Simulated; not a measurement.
How much does the functional matter for the cell of TiSb2?

The starting cell is an entry of the Crystallography Open Database, a measured cell (2007, 293 K):

```yaml
crystal:
  lattice:
    - [-3.33000, 3.33000, 2.90900]
    - [3.33000, -3.33000, 2.90900]
    - [3.33000, 3.33000, -2.90900]
  atoms:
    - { symbol: Ti, position: [0.25000, 0.25000, 0.00000] }
    - { symbol: Ti, position: [0.75000, 0.75000, 0.00000] }
    - { symbol: Sb, position: [0.65156, 0.15156, 0.80312] }
    - { symbol: Sb, position: [0.15156, 0.34844, 0.50000] }
    - { symbol: Sb, position: [0.34844, 0.84844, 0.19688] }
    - { symbol: Sb, position: [0.84844, 0.65156, 0.50000] }
```

Atoms and cell were relaxed at zero pressure with plane-wave PAW DFT (one set of PAW datasets, made under PBE, for all functionals; 420 eV, r2SCAN 500 eV; 7×7×7 Γ-centred mesh, fermi-dirac occupations of width 0.100 eV; no spin polarisation, no spin-orbit coupling, no dispersion correction), keeping the symmetry (I4/mcm, No. 140).

**Question.** What cells and energies do LDA, PBEsol, PBE, r2SCAN give?

**Answer.** The relaxed conventional cells:

```json
{"functional": "LDA", "a (Å)": "6.580", "c (Å)": "5.670", "volume (Å³/atom)": "20.46", "formation energy (eV/atom)": "-0.484"}
{"functional": "PBEsol", "a (Å)": "6.637", "c (Å)": "5.712", "volume (Å³/atom)": "20.97", "formation energy (eV/atom)": "-0.471"}
{"functional": "PBE", "a (Å)": "6.728", "c (Å)": "5.805", "volume (Å³/atom)": "21.90", "formation energy (eV/atom)": "-0.392"}
{"functional": "r2SCAN", "a (Å)": "6.697", "c (Å)": "5.805", "volume (Å³/atom)": "21.69", "formation energy (eV/atom)": "-0.422"}
{"functional": "the entry", "a (Å)": "6.660", "c (Å)": "5.818", "volume (Å³/atom)": "21.51", "formation energy (eV/atom)": "–"}
```

LDA gives the smallest volume and PBE the largest, 7.0 % more, the usual order, since LDA overbinds and PBE's gradient terms loosen the lattice. Against the entry's volume: LDA -4.9 %, PBEsol -2.5 %, PBE +1.8 %, r2SCAN +0.9 %; r2SCAN comes nearest. The formation energies span 0.09 eV an atom, lowest under LDA.

Caveats: each relaxation keeps the start's symmetry, so a distorted cell may lie lower; computed cells are at 0 K with fixed nuclei, while the entry holds thermal expansion, often some tenths of a per cent in volume and more in soft crystals; formation energies are at zero smearing against the elements' usual phases under the same functional, gases as free molecules, uncorrected.

Timing: 5 timed runs behind this (inputs of 6 atoms) took 46 to 92 s of wall time each (median 52 s), on 2 threads of Intel Xeon Platinum 8259CL (Skylake/Cascade Lake). Launch command: `dft run input.yaml --threads 2 --pin off --max-ram 5632MiB --backend cpu --events-out ev --progress --plain --runs-dir out`. The hosts were shared, and the program was a development build.
